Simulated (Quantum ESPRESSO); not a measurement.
# AlN (P6_3mc) in Quantum ESPRESSO: further runs, part 2 of 2

Quantum ESPRESSO 7.5. Earlier steps stand in the parts before.

### 3 Single point, LDA, 9.82 Å³/atom

pw.in

```
&CONTROL
  calculation = 'scf'
  prefix = 'pwscf'
  outdir = './tmp'
  pseudo_dir = './pseudo'
  tprnfor = .true.
  tstress = .true.
  disk_io = 'nowf'
/
&SYSTEM
  ibrav = 0
  nat = 4
  ntyp = 2
  ecutwfc = 84
  nbnd = 14
  occupations = 'smearing'
  smearing = 'fd'
  degauss = 0.00367493
/
&ELECTRONS
  conv_thr = 8d-10
  electron_maxstep = 120
  mixing_beta = 0.5
/
ATOMIC_SPECIES
Al    26.9815 Al.upf
N     14.0070 N.upf
CELL_PARAMETERS angstrom
   3.0494515564    0.0000000000    0.0000000000
  -1.5247257782    2.6409025155    0.0000000000
   0.0000000000    0.0000000000    4.8793184075
ATOMIC_POSITIONS crystal
Al     0.6666666667    0.3333333333    0.5000000000
Al     0.3333333333    0.6666666667    0.0000000000
N      0.6666666667    0.3333333333    0.8800000000
N      0.3333333333    0.6666666667    0.3800000000
K_POINTS automatic
10 10 6 0 0 0
```

Potentials or basis: PseudoDojo 0.4.1 SR LDA standard.

The run is started by

```console
$ OMP_NUM_THREADS=1 pw.x -in pw.in > pw.out
```

pw.out:

```text
This program is part of the open-source Quantum ESPRESSO suite
     for quantum simulation of materials; please cite
[... 9 lines left out ...]
     --------------------
     sticks:   dense  smooth     PW     G-vecs:    dense   smooth      PW
     Sum         769     769    223                27593    27593    4331

     Using Slab Decomposition

     bravais-lattice index     =            0
     lattice parameter (alat)  =       5.7626  a.u.
     unit-cell volume          =     265.1733 (a.u.)^3
     number of atoms/cell      =            4
     number of atomic types    =            2
     number of electrons       =        16.00
     number of Kohn-Sham states=           14
     kinetic-energy cutoff     =      84.0000  Ry
     charge density cutoff     =     336.0000  Ry
     scf convergence threshold =      8.0E-10
     mixing beta               =       0.5000
     number of iterations used =            8  plain     mixing
     Exchange-correlation= SLA  PW   NOGX NOGC
                           (   1   4   0   0   0   0   0)

     celldm(1)=   5.762628  celldm(2)=   0.000000  celldm(3)=   0.000000
     celldm(4)=   0.000000  celldm(5)=   0.000000  celldm(6)=   0.000000

     crystal axes: (cart. coord. in units of alat)
               a(1) = (   1.000000   0.000000   0.000000 )
               a(2) = (  -0.500000   0.866025   0.000000 )
               a(3) = (   0.000000   0.000000   1.600064 )

     reciprocal axes: (cart. coord. in units 2 pi/alat)
               b(1) = (  1.000000  0.577350 -0.000000 )
               b(2) = (  0.000000  1.154701  0.000000 )
               b(3) = (  0.000000 -0.000000  0.624975 )

     PseudoPot. # 1 for Al read from file:
     Al.upf
     Pseudo is Norm-conserving + core correction, Zval =  3.0
     Generated using ONCVPSP code by D. R. Hamann
     Using radial grid of 1854 points,  6 beta functions with:
                l(1) =   0
                l(2) =   0
                l(3) =   1
                l(4) =   1
                l(5) =   2
                l(6) =   2

     PseudoPot. # 2 for N  read from file:
     N.upf
     Pseudo is Norm-conserving + core correction, Zval =  5.0
     Generated using ONCVPSP code by D. R. Hamann
     Using radial grid of 1058 points,  4 beta functions with:
                l(1) =   0
                l(2) =   0
                l(3) =   1
                l(4) =   1

     atomic species   valence    mass     pseudopotential
     Al                3.00    26.98150     Al( 1.00)
     N                 5.00    14.00700     N ( 1.00)

     12 Sym. Ops. (no inversion) found ( 6 have fractional translation)

   Cartesian axes

     site n.     atom                  positions (alat units)
         1        Al     tau(   1) = (   0.5000000   0.2886751   0.8000321  )
         2        Al     tau(   2) = (  -0.0000000   0.5773503   0.0000000  )
         3        N      tau(   3) = (   0.5000000   0.2886751   1.4080565  )
         4        N      tau(   4) = (  -0.0000000   0.5773503   0.6080244  )

     number of k points=    56  Fermi-Dirac smearing, width (Ry)=  0.0037
                       cart. coord. in units 2pi/alat
        k(    1) = (   0.0000000   0.0000000   0.0000000), wk =   0.0033333
        k(    2) = (   0.0000000   0.0000000   0.1041625), wk =   0.0066667
        k(    3) = (   0.0000000   0.0000000   0.2083250), wk =   0.0066667
        k(    4) = (   0.0000000   0.0000000  -0.3124875), wk =   0.0033333
        k(    5) = (   0.0000000   0.1154701   0.0000000), wk =   0.0200000
        k(    6) = (   0.0000000   0.1154701   0.1041625), wk =   0.0400000
[... 48 lines left out ...]
        k(   55) = (   0.3000000   0.5196152   0.2083250), wk =   0.0400000
        k(   56) = (   0.3000000   0.5196152  -0.3124875), wk =   0.0200000

     Dense  grid:    27593 G-vectors     FFT dimensions: (  36,  36,  54)

     Initial potential from superposition of free atoms

     starting charge      15.9956, renormalised to      16.0000
     Starting wfcs are   16 randomized atomic wfcs

     Self-consistent Calculation

     iteration #  1     ecut=    84.00 Ry     beta= 0.50
     Davidson diagonalization with overlap
     ethr =  1.00E-02,  avg # of iterations =  4.4

     total energy              =     -51.00935128 Ry
     estimated scf accuracy    <       1.23436425 Ry

     iteration #  2     ecut=    84.00 Ry     beta= 0.50
     Davidson diagonalization with overlap
     ethr =  7.71E-03,  avg # of iterations =  2.0

     total energy              =     -51.35392725 Ry
     estimated scf accuracy    <       0.13356286 Ry

     iteration #  3     ecut=    84.00 Ry     beta= 0.50
     Davidson diagonalization with overlap
     ethr =  8.35E-04,  avg # of iterations =  1.8
[... 29 lines left out ...]
     total energy              =     -51.37287062 Ry
     estimated scf accuracy    <       0.00000329 Ry

     iteration #  8     ecut=    84.00 Ry     beta= 0.50
     Davidson diagonalization with overlap
     ethr =  2.06E-08,  avg # of iterations =  1.6

     total energy              =     -51.37287091 Ry
     estimated scf accuracy    <       0.00000016 Ry

     iteration #  9     ecut=    84.00 Ry     beta= 0.50
     Davidson diagonalization with overlap
     ethr =  1.02E-09,  avg # of iterations =  2.6

     End of self-consistent calculation

          k = 0.0000 0.0000 0.0000 (  3441 PWs)   bands (ev):

    -7.9124  -5.4887   1.1492   6.5927   6.5927   7.2657   7.2657   7.4587
    12.2741  14.5641  18.4340  18.9039  18.9039  21.0332

          k = 0.0000 0.0000 0.1042 (  3471 PWs)   bands (ev):

    -7.7961  -5.7344   1.5649   6.6353   6.6353   6.8678   7.2181   7.2181
    12.7330  14.6397  18.2552  18.8681  18.8681  20.1739

          k = 0.0000 0.0000 0.2083 (  3495 PWs)   bands (ev):

    -7.4578  -6.3046   2.6326   5.5535   6.7535   6.7535   7.0900   7.0900
    13.6462  14.7256  17.9667  18.9179  18.9180  18.9758

          k = 0.0000 0.0000-0.3125 (  3494 PWs)   bands (ev):

    -6.9337  -6.9337   4.0463   4.0463   6.9193   6.9193   6.9193   6.9193
    14.4311  14.4311  18.1371  18.1373  19.2334  19.2334
[... 68 lines left out ...]
    -6.0116  -4.9427   1.9222   3.0640   4.0207   5.4677   6.2973   6.7120
    13.1295  13.7340  16.6386  17.7011  19.0963  19.6594

          k = 0.0000 0.4619 0.2083 (  3442 PWs)   bands (ev):

    -5.7955  -5.1755   1.7748   2.4544   5.0088   5.6949   6.4066   6.4350
    12.7918  13.6662  16.8136  17.7055  19.2596  19.9512

          k = 0.0000 0.4619-0.3125 (  3426 PWs)   bands (ev):

    -5.4901  -5.4901   1.9658   1.9658   5.9485   5.9485   6.0317   6.0317
    13.1442  13.1442  17.1573  17.1573  19.7806  19.7806

          k = 0.0000-0.5774 0.0000 (  3466 PWs)   bands (ev):

    -5.7033  -4.9220   1.7657   3.1500   3.9511   5.2924   5.5740   6.7759
    13.3111  13.3709  16.1206  18.0785  18.5998  20.2379

          k = 0.0000-0.5774 0.1042 (  3442 PWs)   bands (ev):

    -5.6446  -4.9627   1.6014   2.7458   4.3672   5.3737   5.9464   6.6519
    12.8819  13.4415  16.7976  17.5390  18.9358  20.3621

          k = 0.0000-0.5774 0.2083 (  3428 PWs)   bands (ev):

    -5.4861  -5.0863   1.4431   2.0721   5.2319   5.6060   6.3338   6.3366
    12.5311  13.4136  16.8089  17.5580  19.2310  19.8501

          k = 0.0000-0.5774-0.3125 (  3420 PWs)   bands (ev):

    -5.2777  -5.2777   1.5899   1.5899   5.9512   5.9512   6.0421   6.0421
    12.9030  12.9030  16.9839  16.9839  19.8460  19.8460

          k = 0.1000 0.1732 0.0000 (  3477 PWs)   bands (ev):

    -7.5030  -5.2623   1.6217   5.2188   5.5020   6.4333   7.0578   7.2668
    13.5786  15.7896  16.9121  17.0966  19.7713  20.0176

          k = 0.1000 0.1732 0.1042 (  3469 PWs)   bands (ev):

    -7.3920  -5.4790   1.9571   5.3290   5.3841   6.2976   6.9785   7.1378
    13.7408  15.8203  16.6715  17.2096  19.6092  19.8684

          k = 0.1000 0.1732 0.2083 (  3456 PWs)   bands (ev):

    -7.0705  -5.9942   2.8030   4.8149   5.6430   6.2256   6.7722   6.7776
    14.1874  15.5134  16.6253  17.3458  19.3481  19.7729
[... 133 lines left out ...]
    -5.2851  -4.9534   2.4218   2.9398   3.4845   4.7542   5.1928   5.8310
    12.9473  15.7770  16.7081  17.1412  19.6019  19.7619

          k = 0.3000 0.5196 0.2083 (  3440 PWs)   bands (ev):

    -5.1905  -4.9959   2.4501   2.4678   3.2295   4.1989   6.0840   6.4844
    13.8633  15.3023  16.1580  16.3465  19.7710  19.9068

          k = 0.3000 0.5196-0.3125 (  3440 PWs)   bands (ev):

    -5.0801  -5.0801   2.3294   2.3294   3.5951   3.5951   6.6246   6.6246
    14.6914  14.6914  15.9661  15.9661  19.8988  19.8988

     the Fermi energy is    10.3036 ev

!    total energy              =     -51.37287097 Ry
     estimated scf accuracy    <          6.7E-11 Ry
     smearing contrib. (-TS)   =       0.00000000 Ry
     internal energy E=F+TS    =     -51.37287097 Ry

     The total energy is F=E-TS. E is the sum of the following terms:
     one-electron contribution =      -0.82523844 Ry
     hartree contribution      =      10.99853365 Ry
     xc contribution           =     -17.15349065 Ry
     ewald contribution        =     -44.39267554 Ry

     convergence has been achieved in   9 iterations

     Forces acting on atoms (cartesian axes, Ry/au):

     atom    1 type  1   force =     0.00000000   -0.00000000   -0.00630452
     atom    2 type  1   force =     0.00000000   -0.00000000   -0.00630452
     atom    3 type  2   force =     0.00000000    0.00000000    0.00630452
     atom    4 type  2   force =     0.00000000    0.00000000    0.00630452

     Total force =     0.012609     Total SCF correction =     0.000002

     Computing stress (Cartesian axis) and pressure

          total   stress  (Ry/bohr**3)                   (kbar)     P=       72.93
   0.00046357  -0.00000000   0.00000000           68.19       -0.00        0.00
   0.00000000   0.00046357   0.00000000            0.00       68.19        0.00
   0.00000000   0.00000000   0.00056019            0.00        0.00       82.41

=------------------------------------------------------------------------------=
   JOB DONE.
=------------------------------------------------------------------------------=
```

Hardware: 1 thread of Arm Neoverse V2, shared host.

What came out:

```yaml
Free_energy: -698.9635 eV
Pressure: 7.3 GPa
Largest_force: 0.162 eV/Å
Band_gap_on_the_k_mesh: 4.82 eV, direct
```

### 4 Single point, LDA, 10.03 Å³/atom

Changes to pw.in since step 3:

```diff
@@ -28,5 +28,5 @@
 CELL_PARAMETERS angstrom
-   3.0494515564    0.0000000000    0.0000000000
-  -1.5247257782    2.6409025155    0.0000000000
-   0.0000000000    0.0000000000    4.8793184075
+   3.0709272750    0.0000000000    0.0000000000
+  -1.5354636375    2.6595010333    0.0000000000
+   0.0000000000    0.0000000000    4.9136809369
 ATOMIC_POSITIONS crystal
```

The run is started by

```console
$ OMP_NUM_THREADS=1 pw.x -in pw.in > pw.out
```

Results (log left out):

| Item | Value |
| --- | --- |
| Free energy | -698.9889 eV |
| Pressure | 2.5 GPa |
| Largest force | 0.145 eV/Å |
| Band gap on the k mesh | 4.62 eV, direct |

### 5 Single point, LDA, 10.24 Å³/atom

Changes to pw.in since step 4:

```diff
@@ -28,5 +28,5 @@
 CELL_PARAMETERS angstrom
-   3.0709272750    0.0000000000    0.0000000000
-  -1.5354636375    2.6595010333    0.0000000000
-   0.0000000000    0.0000000000    4.9136809369
+   3.0921067530    0.0000000000    0.0000000000
+  -1.5460533765    2.6778429994    0.0000000000
+   0.0000000000    0.0000000000    4.9475694625
 ATOMIC_POSITIONS crystal
```

The run is started by

```console
$ OMP_NUM_THREADS=1 pw.x -in pw.in > pw.out
```

Hardware: 1 thread of Arm Neoverse V2, shared host.

It converged, with:

- Free energy: -698.9903 eV
- Pressure: -1.9 GPa
- Largest force: 0.129 eV/Å
- Band gap on the k mesh: 4.44 eV, direct

### 6 Single point, LDA, 10.45 Å³/atom

Changes to pw.in since step 5:

```diff
@@ -28,5 +28,5 @@
 CELL_PARAMETERS angstrom
-   3.0921067530    0.0000000000    0.0000000000
-  -1.5460533765    2.6778429994    0.0000000000
-   0.0000000000    0.0000000000    4.9475694625
+   3.1130000000    0.0000000000    0.0000000000
+  -1.5565000000    2.6959370820    0.0000000000
+   0.0000000000    0.0000000000    4.9810000000
 ATOMIC_POSITIONS crystal
```

Potentials or basis: PseudoDojo 0.4.1 SR LDA standard.

The run is started by

```console
$ OMP_NUM_THREADS=1 pw.x -in pw.in > pw.out
```

Hardware: 1 thread of Arm Neoverse V2, shared host.

It converged, with:

```
Free energy            : -698.9700 eV
Pressure               : -5.8 GPa
Largest force          : 0.114 eV/Å
Band gap on the k mesh : 4.26 eV, direct
```

### 7 Single point, LDA, 10.66 Å³/atom

Changes to pw.in since step 6:

```diff
@@ -28,5 +28,5 @@
 CELL_PARAMETERS angstrom
-   3.1130000000    0.0000000000    0.0000000000
-  -1.5565000000    2.6959370820    0.0000000000
-   0.0000000000    0.0000000000    4.9810000000
+   3.1336164949    0.0000000000    0.0000000000
+  -1.5668082474    2.7137914903    0.0000000000
+   0.0000000000    0.0000000000    5.0139877163
 ATOMIC_POSITIONS crystal
```

The run is started by

```console
$ OMP_NUM_THREADS=1 pw.x -in pw.in > pw.out
```

Hardware: 1 thread of Arm Neoverse V2, shared host.

It converged, with:

```
Free energy            : -698.9301 eV
Pressure               : -9.4 GPa
Largest force          : 0.100 eV/Å
Band gap on the k mesh : 4.08 eV, direct
```

### 8 Single point, LDA, 10.87 Å³/atom

Changes to pw.in since step 7:

```diff
@@ -28,5 +28,5 @@
 CELL_PARAMETERS angstrom
-   3.1336164949    0.0000000000    0.0000000000
-  -1.5668082474    2.7137914903    0.0000000000
-   0.0000000000    0.0000000000    5.0139877163
+   3.1539652241    0.0000000000    0.0000000000
+  -1.5769826120    2.7314140067    0.0000000000
+   0.0000000000    0.0000000000    5.0465469904
 ATOMIC_POSITIONS crystal
```

The run is started by

```console
$ OMP_NUM_THREADS=1 pw.x -in pw.in > pw.out
```

Hardware: 1 thread of Arm Neoverse V2, shared host.

The run converged. Its results:

* Free energy: -698.8724 eV
* Pressure: -12.7 GPa
* Largest force: 0.087 eV/Å
* Band gap on the k mesh: 3.91 eV, direct

### 9 Single point, LDA, 11.08 Å³/atom

Changes to pw.in since step 8:

```diff
@@ -28,5 +28,5 @@
 CELL_PARAMETERS angstrom
-   3.1539652241    0.0000000000    0.0000000000
-  -1.5769826120    2.7314140067    0.0000000000
-   0.0000000000    0.0000000000    5.0465469904
+   3.1740547162    0.0000000000    0.0000000000
+  -1.5870273581    2.7488120173    0.0000000000
+   0.0000000000    0.0000000000    5.0786914685
 ATOMIC_POSITIONS crystal
```

Potentials or basis: PseudoDojo 0.4.1 SR LDA standard.

The run is started by

```console
$ OMP_NUM_THREADS=1 pw.x -in pw.in > pw.out
```

The run converged. Its results:

```
Free energy            : -698.7987 eV
Pressure               : -15.6 GPa
Largest force          : 0.075 eV/Å
Band gap on the k mesh : 3.75 eV, direct
```

### 10 Equation of state, LDA

This step only gathers the single runs of the series.

Results:

```yaml
Equilibrium_volume: 10.15 Å³/atom
Bulk_modulus_at_fixed_shape_and_positions: 211 GPa
Pressure_derivative_of_the_bulk_modulus: 3.9
```

Energy against volume, from the lowest point:
| volume (Å³/atom) | energy (meV/atom) |
| --- | --- |
| 9.824 | 6.69 |
| 10.033 | 0.35 |
| 10.242 | 0.00 |
| 10.451 | 5.07 |
| 10.660 | 15.05 |
| 10.869 | 29.47 |
| 11.078 | 47.90 |

Caveat: the cell was scaled at fixed shape and fractional positions, which overstates the stiffness of a crystal with free parameters, most of all of layers and chains.

### 11 Against experiment

Step 2. A measured gap of AlN is 6.034 eV (an exciton energy, a little under the gap; 10 K; quoted in “Self-assembly of well-separated AlN nanowires directly on sputtered metallic TiN films”, 2019, arxiv:1910.07391); the calculated 4.71 eV misses it by -1.33 eV. 2 values of this kind are on record (6.034 to 6.0343 eV); this one was drawn at random. The value is that of r2SCAN, without temperature or zero-point motion.
